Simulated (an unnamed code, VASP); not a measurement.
# TiCo3 in VASP and in the unnamed code

The input INCAR:

```
PREC     = Accurate       # precision mode
ENCUT    = 520            # plane-wave cutoff, eV
EDIFF    = 1E-7           # SCF threshold, eV
ISMEAR   = -1             # smearing method
SIGMA    = 0.05           # smearing width, eV
LREAL    = F              # projectors in reciprocal space
LASPH    = T              # aspherical terms in the spheres
NELM     = 120            # most SCF steps
ALGO     = Normal         # electronic algorithm
ISIF     = 2              # what is computed and relaxed
LWAVE    = F              # write WAVECAR
LCHARG   = T              # write CHGCAR
ISPIN    = 2              # spin polarisation
MAGMOM   = 2 2 2 1        # initial moments
LORBIT   = 11             # projections on sites
LMAXMIX  = 4              # l up to which the mixer works
GGA      = PE             # functional
LELF     = T              # ELF
LVHAR    = T            
NBANDS   = 32             # bands
```

The input KPOINTS:

```
Automatic mesh
0
Gamma
  8 8 8
```

File POSCAR:

```
TiCo3
1.0
    3.5710000000      0.0000000000      0.0000000000
    0.0000000000      3.5710000000      0.0000000000
    0.0000000000      0.0000000000      3.5710000000
Co Ti
3 1
Direct
    0.5000000000      0.5000000000      0.0000000000
    0.5000000000      0.0000000000      0.5000000000
    0.0000000000      0.5000000000      0.5000000000
    0.0000000000      0.0000000000      0.0000000000
```

Contents of input.yaml:

```yaml
crystal:
  lattice:
    - [3.571, 0.0, 0.0]
    - [0.0, 3.571, 0.0]
    - [0.0, 0.0, 3.571]
  atoms:
    - { symbol: Co, position: [0.5, 0.5, 0.0], spin: 2.0 }
    - { symbol: Co, position: [0.5, 0.0, 0.5], spin: 2.0 }
    - { symbol: Co, position: [0.0, 0.5, 0.5], spin: 2.0 }
    - { symbol: Ti, position: [0.0, 0.0, 0.0], spin: 1.0 }
hamiltonian:
  xc: pbe
  pseudopotentials: { kind: paw }
magnetization:
  spin_polarized: true
kpoints:
  mp_grid: { grid: [8, 8, 8] }
scf:
  occupations: { method: fermi_dirac, width: 0.05 }
output:
  forces: true
  stress: true
  eigenvalues: true
```

Alike in both runs: task single point; functional PBE; k mesh 8 × 8 × 8; occupations fermi-dirac, width 0.05 eV; collinear spin, ferromagnetic start.

|  | VASP | unnamed code |
| --- | --- | --- |
| version | VASP 6.6.1 | unnamed code |
| potentials or method | VASP PAW PBE potentials, release 64 (Co, Ti_sv) | unnamed-code PAW |
| plane-wave cutoff (eV) | 520 | 420 |
| valence electrons in the cell | 39 | 63 |

The unnamed code gave:

| Quantity | Value |
| --- | --- |
| gap on the k mesh at the Fermi level (eV) | none |
| pressure (GPa) | 5.7 |
| net moment per atom (μB) | 0.64 |
| size of the moment on the site where the two differ most (μB) | 1.04 |

Question: Estimate VASP's values.

Answer: gap on the k mesh at the Fermi level (eV): none; pressure (GPa): 1.7; net moment per atom (μB): 0.34; size of the moment on the site where the two differ most (μB): 0.54.

The net moments differ so much that the two runs ended in different magnetic states, which moves the other rows too. Site moments also hang on the region over which each program counts them. A gap of «none» marks a metal or a gap that the smearing closes. The two sets of potentials don't hold the same shells in valence.

Caveats: the starting moments weren't kept (unnamed code).

How long it took:

|  | VASP | unnamed code |
| --- | --- | --- |
| wall time | not given | 5.7 s |
| run on | 1 core | 2 threads |
| processor | Intel Xeon 6975P-C (Granite Rapids) | Arm Neoverse V2 |
| launch command | `mpirun -np 1 vasp_std > vasp.out` | `dft run input.yaml --threads 2 --pin off --max-ram 5120MiB --backend cpu --events-out ev --progress --plain --runs-dir out` |

Each run was timed once on a shared host, so it is rough. A time includes anything else that the run computed. The unnamed code was a development build.
